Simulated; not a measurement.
SiTe2 under changes of volume

One of the cells (29.516 Å³/atom); the others are scaled copies at fixed shape and fractional positions:

```
CELL_PARAMETERS angstrom
3.80047 0.00000 0.00000
-1.90024 3.29130 0.00000
0.00000 0.00000 7.07909
ATOMIC_POSITIONS crystal
Te 0.66667 0.33333 0.22659
Te 0.33333 0.66667 0.77341
Si 0.00000 0.00000 0.00000
```

The cell comes from a database or a generator and needn't be the stable form of this composition.

| Property | Result |
| --- | --- |
| Program | unnamed code |
| Functional | LDA |
| Potentials or basis | all-electron LAPW, scalar-relativistic |
| Cutoff | 184 eV (chosen from the basis error) |
| Basis error allowed | 0.002 eV/atom |
| k mesh | 8 × 8 × 4 |
| Occupations | fermi-dirac, width 0.05 eV |
| Spin | no spin polarisation |

```tsv
volume (Å³/atom)	energy over the lowest point (meV/atom)	pressure (GPa)	largest force (eV/Å)
27.745	0.97	0.9	0.521
28.336	0.00	-0.4	0.333
28.926	3.55	-1.5	0.160
29.516	11.11	-2.5	0.000
30.107	22.25	-3.4	0.147
30.697	36.53	-4.3	0.283
31.287	?	?	?
```

Question: What does the run at 31.287 Å³/atom give?

Answer: Energy over the lowest point 53.64 meV/atom; pressure -5.0 GPa; largest force 0.408 eV/Å.

Worked out: A Birch-Murnaghan fit of order 3 (a polynomial in V^(-2/3)) to the other rows has its minimum at 28.16 Å³/atom with B0 = V·E''(V) = 61 GPa and B' = 4.7 at fixed shape and positions, which overstates the stiffness. It gives 53.61 meV/atom at 31.287 Å³/atom, against the run's 53.64, and -dE/dV = -5.0 GPa, against -5.0.

Energies are extrapolated to zero smearing.

Run times: 7 timed runs behind this (LDA single point; inputs of 3 atoms) took 7.3 to 7.7 s of wall time each (median 7.5 s), on 2 threads of Arm Neoverse V1. Launch command: `dft run input.yaml --threads 2 --pin off --max-ram 8192MiB --backend cpu --events-out ev --progress --plain --runs-dir out`. The hosts were shared, and the program was a development build.
